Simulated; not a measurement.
C on a N site in GaN

Level of theory: DFT PBE, scalar-relativistic, plane waves, PAW. Run with 420 eV cutoff, 2×2×2 k-mesh, Gaussian smearing of 0.01 eV, collinear spin in charge 0 alone.

Host crystal, relaxed:

```
Ga N
1.0
     0.00000    2.27424    2.27424
     2.27424    0.00000    2.27424
     2.27424    2.27424    0.00000
Ga N
1 1
Direct
  0.00000 0.00000 0.00000
  0.75000 0.75000 0.75000
```

Supercell of 32 atoms, rows in host cell vectors: -1 -1 3; -1 -1 -1; 3 -1 -1. Atoms relax at the host's cell, keeping the symmetry that the supercell leaves at the site. The cell is small, so energies carry finite-size errors of tenths of an eV. The host's Kohn–Sham gap is 1.54 eV. Atoms are taken from and returned to the elements' standard states. Charged cells are corrected for image charges with the computed static dielectric tensor (mean 11.0) and aligned with the host's potential at far atoms (alignment terms reach 0.25 eV; the program doubts the alignment in some charges, where it is up to 0.25 eV). No band-filling term is added, and the Fermi level counts from the host's valence band top.

Defect: C on a N site set at (0.750, 0.750, 0.750) of the host cell. Before relaxation its nearest neighbours are 4 Ga at 1.97 Å.

```json
{"charge": "+1", "E_f at the valence band top (eV)": "3.21", "over the neutral state (eV)": "-0.10", "moment (μB)": "0.00", "largest move (Å)": "0.02", "atoms near the site": "4 Ga at 1.99 Å"}
{"charge": "0", "E_f at the valence band top (eV)": "3.32", "over the neutral state (eV)": "0.00", "moment (μB)": "0.25", "largest move (Å)": "0.02", "atoms near the site": "4 Ga at 1.97 Å"}
{"charge": "-1", "E_f at the valence band top (eV)": "3.80", "over the neutral state (eV)": "0.48", "moment (μB)": "0.00", "largest move (Å)": "0.03", "atoms near the site": "4 Ga at 1.95 Å"}
```

Among the charges computed the stable one is +1 at the valence band top, changing to 0 at 0.10 eV, changing to -1 at 0.48 eV. In charge +1, 0 the cell has partly filled bands: a level of the defect may be part filled, the carrier may sit in the host's bands, or levels may cross between the k points, so transitions that involve it are doubtful. Without the alignment that the program doubts, the level (+1/0) would lie at -0.15 eV, outside the gap, so these runs don't decide whether the defect changes charge there. Fractional moments come from partly filled bands of the small cell.

Run times: 7 of the runs behind this (inputs of 2 to 32 atoms) needed 2.5 to 56 s of wall time each (median 26 s), on 1 to 4 threads of Arm Neoverse N1 (where recorded). Of these: PBE single point, 8 s on 4 threads; PBE relaxation (3 runs), 26 to 56 s each on 4 threads. Launch command of the longest: `dft run input.yaml --threads 4 --pin off --max-ram 8192MiB --backend cpu --events-out ev --progress --plain --runs-dir out`. The times give a sense of scale, and aren't a controlled comparison. Some machines were shared, so the times are rough. The program was a development build.
